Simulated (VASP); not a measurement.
# TiNi (P6mm) in VASP: reference runs

Reference runs on TiNi: the cell as given.

Program: VASP 6.6.1. These are calculated values, not measurements. Logs are shortened: lines on timing, memory, paths and dates and some standing lists are left out, and cuts for length are marked.

## 1. Starting point

It takes space group P6mm (No. 183, hexagonal). The conventional cell has a = 4.504 Å, b = 4.504 Å, c = 4.755 Å, α = 90.00°, β = 90.00°, γ = 120.00°. Around Ni (site symmetry 3m) lie 5 Ti at 2.35 to 2.62 Å and 3 Ni at 2.60 Å. Around Ni (site symmetry 6mm) lie 8 Ti at 2.33 to 2.62 Å. Ti (site symmetry 3m) has 5 Ni at 2.35 to 2.62 Å and 3 Ti at 2.60 Å as nearest neighbours. Ti (site symmetry 6mm) is surrounded by 8 Ni at 2.33 to 2.62 Å.

The cell comes from a database or a generator and needn't be the stable form of this composition.

## 2. Single point, PBE, collinear spin, ferromagnetic start

Contents of INCAR:

```
SYSTEM = TiNi
PREC = Accurate
ENCUT = 520
EDIFF = 1E-7
ISMEAR = -1
SIGMA = 0.05
LREAL = .FALSE.
LASPH = .TRUE.
NELM = 120
ALGO = Normal
ISIF = 2
LWAVE = .FALSE.
LCHARG = .TRUE.
ISPIN = 2
MAGMOM = 1 1 1 1 1 1
LORBIT = 11
LMAXMIX = 4
GGA = PE
LELF = .TRUE.
LVHAR = .TRUE.
NBANDS = 46
```

Contents of KPOINTS:

```
regular mesh
0
G
  7 7 6
  0 0 0
```

Contents of POSCAR:

```
TiNi
1.0
    4.5038315989      0.0000000000      0.0000000000
   -2.2519157994      3.9004325790      0.0000000000
    0.0000000000      0.0000000000      4.7551420000
Ni Ti
3 3
Direct
    0.6666666667      0.3333333333      0.6534630000
    0.3333333333      0.6666666667      0.6534630000
    0.0000000000      0.0000000000      0.2142340000
    0.3333333333      0.6666666667      0.1472460000
    0.6666666667      0.3333333333      0.1472460000
    0.0000000000      0.0000000000      0.7243470000
```

Potentials or basis: VASP PAW PBE potentials, release 64 (Ni, Ti_sv).

Launch:

```sh
cat potpaw_PBE.64/Ni/POTCAR potpaw_PBE.64/Ti_sv/POTCAR > POTCAR
mpirun -np 1 vasp_std > vasp.out
```

OUTCAR:

```text
SYSTEM = TiNi
   PREC = Accurate
   ENCUT = 520
   EDIFF = 1E-7
   ISMEAR = -1
   LREAL = .FALSE.
   LASPH = .TRUE.
   NELM = 120
   ISIF = 2
   ISPIN = 2
   LORBIT = 11
   GGA = PE

 ion  position               nearest neighbor table
   1  0.667  0.333  0.653-   5 2.35   5 2.41   2 2.60   2 2.60   2 2.60   6 2.62   6 2.62   6 2.62

   2  0.333  0.667  0.653-   4 2.35   4 2.41   1 2.60   1 2.60   1 2.60   6 2.62   6 2.62   6 2.62

   3  0.000  0.000  0.214-   6 2.33   6 2.43   5 2.62   4 2.62   4 2.62   5 2.62   5 2.62   4 2.62

   4  0.333  0.667  0.147-   2 2.35   2 2.41   5 2.60   5 2.60   5 2.60   3 2.62   3 2.62   3 2.62

   5  0.667  0.333  0.147-   1 2.35   1 2.41   4 2.60   4 2.60   4 2.60   3 2.62   3 2.62   3 2.62

   6  0.000  0.000  0.724-   3 2.33   3 2.43   1 2.62   2 2.62   2 2.62   1 2.62   1 2.62   2 2.62

  LATTYP: Found a hexagonal cell.
 ALAT       =     4.5038315989
 C/A-ratio  =     1.0557992446

  Lattice vectors:

 A1 = (   4.5038315989,   0.0000000000,   0.0000000000)
 A2 = (  -2.2519157994,   3.9004325790,   0.0000000000)
 A3 = (   0.0000000000,   0.0000000000,   4.7551420000)

Analysis of symmetry for initial positions (statically):
=====================================================================
 Subroutine PRICEL returns:
 Original cell was already a primitive cell.

 Routine SETGRP: Setting up the symmetry group for a
 hexagonal supercell.

 Subroutine GETGRP returns: Found 12 space group operations
 (whereof 12 operations were pure point group operations)
 out of a pool of 24 trial point group operations.

The static configuration has the point symmetry C_6v.

Analysis of symmetry for dynamics (positions and initial velocities):
=====================================================================
 Subroutine PRICEL returns:
 Original cell was already a primitive cell.

 Routine SETGRP: Setting up the symmetry group for a
 hexagonal supercell.

 Subroutine GETGRP returns: Found 12 space group operations
 (whereof 12 operations were pure point group operations)
 out of a pool of 24 trial point group operations.

The dynamic configuration has the point symmetry C_6v.

Analysis of structural, dynamic, and magnetic symmetry:
=====================================================================
 Subroutine PRICEL returns:
 Original cell was already a primitive cell.

 Routine SETGRP: Setting up the symmetry group for a
 hexagonal supercell.

 Subroutine GETGRP returns: Found 12 space group operations
 (whereof 12 operations were pure point group operations)
 out of a pool of 24 trial point group operations.

The overall configuration has the point symmetry C_6v.

 Subroutine INISYM returns: Found 12 space group operations
 (whereof 12 operations are pure point group operations),
 and found     1 'primitive' translations

----------------------------------------------------------------------------------------

                                     Primitive cell

  volume of cell :      83.5331

  direct lattice vectors                    reciprocal lattice vectors
     4.503831599  0.000000000  0.000000000     0.222033168  0.128190910  0.000000000
    -2.251915799  3.900432579  0.000000000     0.000000000  0.256381819  0.000000000
     0.000000000  0.000000000  4.755142000     0.000000000  0.000000000  0.210298662

  length of vectors
     4.503831599  4.503831599  4.755142000     0.256381819  0.256381819  0.210298662

  position of ions in fractional coordinates (direct lattice)
     0.666666667  0.333333333  0.653463000
     0.333333333  0.666666667  0.653463000
     0.000000000  0.000000000  0.214234000
     0.333333333  0.666666667  0.147246000
     0.666666667  0.333333333  0.147246000
     0.000000000  0.000000000  0.724347000

  ion indices of the primitive-cell ions
   primitive index   ion index
                 1           1
                 2           2
                 3           3
                 4           4
                 5           5
                 6           6

----------------------------------------------------------------------------------------

 KPOINTS: regular mesh

Automatic generation of k-mesh.
 Grid dimensions read from file:
 generate k-points for:    7    7    6

 Generating k-lattice:

  Cartesian coordinates                     Fractional coordinates (reciprocal lattice)
     0.031719024  0.018312987  0.000000000     0.142857143  0.000000000  0.000000000
     0.000000000  0.036625974  0.000000000     0.000000000  0.142857143  0.000000000
     0.000000000  0.000000000  0.035049777     0.000000000  0.000000000  0.166666667

  Length of vectors
     0.036625974  0.036625974  0.035049777

  Shift w.r.t. Gamma in fractional coordinates (k-lattice)
     0.000000000  0.000000000  0.000000000

 Subroutine IBZKPT returns following result:
 ===========================================

 Found     32 irreducible k-points:

 Following reciprocal coordinates:
            Coordinates               Weight
  0.000000  0.000000  0.000000      1.000000
  0.142857  0.000000  0.000000      6.000000
  0.285714  0.000000  0.000000      6.000000
  0.428571  0.000000  0.000000      6.000000
  0.142857  0.142857  0.000000      6.000000
  0.285714  0.142857  0.000000     12.000000
[... 16 lines left out ...]
  0.428571  0.142857  0.333333     12.000000
  0.285714  0.285714  0.333333     12.000000
 [... further k-points ...]
   k-points           NKPTS =     32   k-points in BZ     NKDIM =     32   number of bands    NBANDS=     46
   number of dos      NEDOS =    301   number of ions     NIONS =      6
   total plane-waves  NPLWV =  46656
   dimension x,y,z NGX =    36 NGY =   36 NGZ =   36
   dimension x,y,z NGXF=    72 NGYF=   72 NGZF=   72
   ions per type =               3   3
   NGX,Y,Z   is equivalent  to a cutoff of  13.29, 13.29, 12.59 a.u.
   NGXF,Y,Z  is equivalent  to a cutoff of  26.58, 26.58, 25.17 a.u.
 SYSTEM =  TiNi
   PREC   = accura    normal or accurate (medium, high low for compatibility)
   ISTART =      0    job   : 0-new  1-cont  2-samecut
   ICHARG =      2    charge: 1-file 2-atom 10-const
   ISPIN  =      2    spin polarized calculation?
   LNONCOLLINEAR =      F non collinear calculations
   LSORBIT =      F    spin-orbit coupling
   LASPH  =      T    aspherical Exc in radial PAW
   ENCUT  =  520.0 eV  38.22 Ry    6.18 a.u.   8.37  8.37  8.84*2*pi/ulx,y,z
   NELM   =    120;   NELMIN=  2; NELMDL= -5     # of ELM steps
   EDIFF  = 0.1E-06   stopping-criterion for ELM
   LREAL  =      F    real-space projection
   EDIFFG = 0.1E-05   stopping-criterion for IOM
   NSW    =      0    number of steps for IOM
   IBRION =     -1    ionic relax: 0-MD 1-quasi-New 2-CG
   NFREE  =      0    steps in history (QN), initial steepest desc. (CG)
   ISIF   =      2    stress and relaxation
   ISYM   =      2    0-nonsym 1-usesym 2-fastsym
   POTIM  = 0.5000    time-step for ionic-motion
   TEBEG  =    0.0;   TEEND  =   0.0 temperature during run
   PSTRESS=    0.0 pullay stress
   NELECT =      66.0000    total number of electrons
   NUPDOWN=      -1.0000    fix difference up-down
   EMIN   =  10.00;   EMAX   =-10.00  energy-range for DOS
   EFERMI =   0.00;   METHOD = LEGACY
   ISMEAR =    -1;   SIGMA  =   0.05  broadening in eV -4-tet -1-fermi 0-gaus
   EFERMI_NEDOS =   21; number of points for ismear=-14 and -15
   IALGO  =     38    algorithm
   IMIX   =      4    mixing-type and parameters
     AMIX     =   0.40;   BMIX     =  1.00
     AMIX_MAG =   1.60;   BMIX_MAG =  1.00
  volume/ion in A,a.u.               =      13.92        93.95
  Fermi-wavevector in a.u.,A,eV,Ry     =   1.513457  2.860018 31.164842  2.290551
  Thomas-Fermi vector in A             =   2.623245
   LORBIT       =     11    0 simple, 1 ext, 2 COOP (PROOUT), +10 PAW based schemes
   GGA     = PE    functional components
   LHFCALC =     F    Hartree Fock is set to
   AEXX    =    0.0000 exact exchange contribution
   IVDW    =     0    specifies the selected vdW correction
   LEPSILON=     F    determine dielectric tensor
   LRPA    =     F    only Hartree local field effects (RPA)
 spin polarized calculation
  energy-cutoff  :      520.00
  volume of cell :       83.53
 maximum number of plane-waves:      2280
 NGX is ok and might be reduce to    36
   NGX = 17   NGY = 17   NGZ = 17

 number of electron      66.0000025 magnetization      -0.0006592

 number of electron      66.0000025 magnetization       0.0001543

 Free energy of the ion-electron system (eV)
  ---------------------------------------------------
  ext. energy  EPLUGINS =         0.00000000
  ---------------------------------------------------
  free energy    TOTEN  =       -40.55581748 eV

  energy without entropy =      -40.50677595  energy(sigma->0) =      -40.53129672

 E-fermi :   8.8980     XC(G=0): -12.2238

 val. band max:        8.8822069920   @ k =   0.1429   0.1429   0.1667
 cond. band min:       8.9098888483   @ k =   0.2857   0.2857   0.0000
 fundamental gap:      0.0276818563
 Fermi energy:         8.8979969137

 spin component 1

 k-point     1 :       0.0000    0.0000    0.0000
  band No.  band energies     occupation
      1     -48.2085      1.00000
      2     -48.0012      1.00000
      3     -47.7931      1.00000
      4     -24.5873      1.00000
      5     -24.4603      1.00000
      6     -24.4603      1.00000
[... 37 lines left out ...]
     44      11.6105      0.00000
     45      15.2725      0.00000

 k-point     2 :       0.1429    0.0000    0.0000
  band No.  band energies     occupation
      1     -48.2083      1.00000
      2     -47.9922      1.00000
      3     -47.8024      1.00000
      4     -24.5858      1.00000
      5     -24.4755      1.00000
      6     -24.4450      1.00000
[... 1048 lines left out ...]
 k-point    24 :       0.2857    0.2857    0.3333
  band No.  band energies     occupation
      1     -48.2069      1.00000
      2     -47.9166      1.00000
      3     -47.8781      1.00000
      4     -24.6176      1.00000
      5     -24.5138      1.00000
      6     -24.4038      1.00000
[... 37 lines left out ...]
     44      11.5371      0.00000
     45      11.7574      0.00000

 [... further k-points ...]

 spin component 2

 k-point     1 :       0.0000    0.0000    0.0000
  band No.  band energies     occupation
      1     -48.2085      1.00000
      2     -48.0011      1.00000
      3     -47.7930      1.00000
      4     -24.5873      1.00000
      5     -24.4602      1.00000
      6     -24.4602      1.00000
[... 37 lines left out ...]
     44      11.6105      0.00000
     45      15.2602      0.00000

 k-point     2 :       0.1429    0.0000    0.0000
  band No.  band energies     occupation
      1     -48.2084      1.00000
      2     -47.9922      1.00000
      3     -47.8023      1.00000
      4     -24.5858      1.00000
      5     -24.4755      1.00000
      6     -24.4449      1.00000
[... 1048 lines left out ...]
 k-point    24 :       0.2857    0.2857    0.3333
  band No.  band energies     occupation
      1     -48.2069      1.00000
      2     -47.9165      1.00000
      3     -47.8780      1.00000
      4     -24.6176      1.00000
      5     -24.5138      1.00000
      6     -24.4038      1.00000
[... 37 lines left out ...]
     44      11.5372      0.00000
     45      11.7575      0.00000

 [... further k-points ...]

 [bands above 45 left out]

------------------------ aborting loop because EDIFF is reached ----------------------------------------

  FORCE on cell =-STRESS in cart. coord.  units (eV):
  Direction    XX          YY          ZZ          XY          YZ          ZX
  --------------------------------------------------------------------------------------
  -------------------------------------------------------------------------------------
  Total       -0.0125535     -0.0125535      0.8662234     -0.0000000      0.0000000     -0.0000000
  in kB       -0.2407782     -0.2407782     16.6143022     -0.0000000      0.0000000     -0.0000000
  external PRESSURE =       5.3775819 kB  Pullay stress =       0.0000000 kB

 VOLUME and BASIS-vectors are now :
 -----------------------------------------------------------------------------
  energy-cutoff  :      520.00
  volume of cell :       83.53
      direct lattice vectors                 reciprocal lattice vectors
     4.503831599  0.000000000  0.000000000     0.222033168  0.128190910  0.000000000
    -2.251915799  3.900432579  0.000000000     0.000000000  0.256381819  0.000000000
     0.000000000  0.000000000  4.755142000     0.000000000  0.000000000  0.210298662

 POSITION                                       TOTAL-FORCE (eV/Angst)
 -----------------------------------------------------------------------------------
      2.25192      1.30014      3.10731         0.000000      0.000000     -0.059391
     -0.00000      2.60029      3.10731        -0.000000     -0.000000     -0.059391
      0.00000      0.00000      1.01871         0.000000     -0.000000      0.041324
     -0.00000      2.60029      0.70018         0.000000      0.000000     -0.001651
      2.25192      1.30014      0.70018        -0.000000     -0.000000     -0.001651
      0.00000      0.00000      3.44437         0.000000      0.000000      0.080761
 -----------------------------------------------------------------------------------
    total drift:                                0.000000      0.000000      0.000192

  FREE ENERGIE OF THE ION-ELECTRON SYSTEM (eV)
  ---------------------------------------------------
  free  energy   TOTEN  =       -40.5558174829 eV

  energy  without entropy=      -40.5067759506  energy(sigma->0) =      -40.53129672

 total charge

# of ion       s       p       d       tot
------------------------------------------
    1        0.546   0.421   8.354   9.321
    2        0.546   0.421   8.354   9.321
    3        0.604   0.480   8.341   9.425
    4        2.247   6.123   2.008  10.378
    5        2.247   6.123   2.008  10.378
    6        2.219   6.152   1.844  10.215
--------------------------------------------------
tot          8.410  19.719  30.909  59.039

 magnetization (x)

# of ion       s       p       d       tot
------------------------------------------
    1       -0.000   0.000  -0.000  -0.000
    2       -0.000   0.000  -0.000  -0.000
    3       -0.000  -0.000   0.000   0.000
    4        0.000   0.000   0.000   0.000
    5        0.000   0.000   0.000   0.000
    6       -0.000  -0.000  -0.000  -0.000
--------------------------------------------------
tot          0.000   0.000   0.000   0.000
```

Wall time 4.7 min (1 thread of Intel Xeon Platinum 8375C at 2.90GHz (Ice Lake), shared host); peak memory 0.35 GiB.

Results:

| Quantity | Value |
| --- | --- |
| Free energy | -40.5558 eV |
| Pressure | 0.5 GPa |
| Largest force | 0.081 eV/Å |
| Band gap on the k mesh | none (metal or under the smearing width) |
| Net moment | 0.00 μB per cell |
| Valence electrons inside the program's atomic spheres | Ni 9.32, 9.43; Ti 10.38, 10.21 |

Forces in eV/Å, atoms in the order of the input:
```
Ni   0.000  0.000 -0.059
Ni   0.000  0.000 -0.059
Ni   0.000  0.000  0.041
Ti   0.000  0.000 -0.002
Ti   0.000  0.000 -0.002
Ti   0.000  0.000  0.081
```
